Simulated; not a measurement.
## TaRu: the effect of functional

TaRu:

```xyz
2
Lattice="1.6651 -2.3571 0.0000 1.6651 2.3571 0.0000 0.0000 0.0000 4.1900" Properties=species:S:1:pos:R:3 pbc="T T T"
Ta    1.6651    0.0000    2.0950
Ru    0.0000    0.0000    0.0000
```

The cell comes from a database or a generator and needn't be the stable form of this composition.

The cell isn't the ideal one: volume scaled by 1.02.

Alike in all runs:

* Program: an electronic-structure code
* Task: single point
* Potentials or basis: built-in PAW
* k mesh: 10 × 10 × 7
* Occupations: fermi-dirac, width 0.05 eV
* Spin: no spin polarisation

```tsv
functional	cutoff	pressure (GPa)
LDA	420 eV (not typed: the program's choice for these potentials)	?
PBEsol	420 eV (not typed: the program's choice for these potentials)	-13.0
r2SCAN	500 eV (not typed: the program's choice for these potentials)	-9.6
```

Task: What does the run with functional LDA give?

Result: Pressure -18.0 GPa.

Caveats: the PAW data sets come from PBE, with cores solved anew for the run's functional, which leaves a small shift of forces and pressure.

Runs at the PBE level aren't shown here.

Wall times with 2 atoms in the input: PBEsol single point, 13 s; LDA single point, 13 s; r2SCAN single point, 23 s. They ran on 2 threads of Intel Xeon at 2.5 GHz (Skylake/Cascade Lake). Each time covers all that its run computed. The hosts were shared, and the program was a development build.
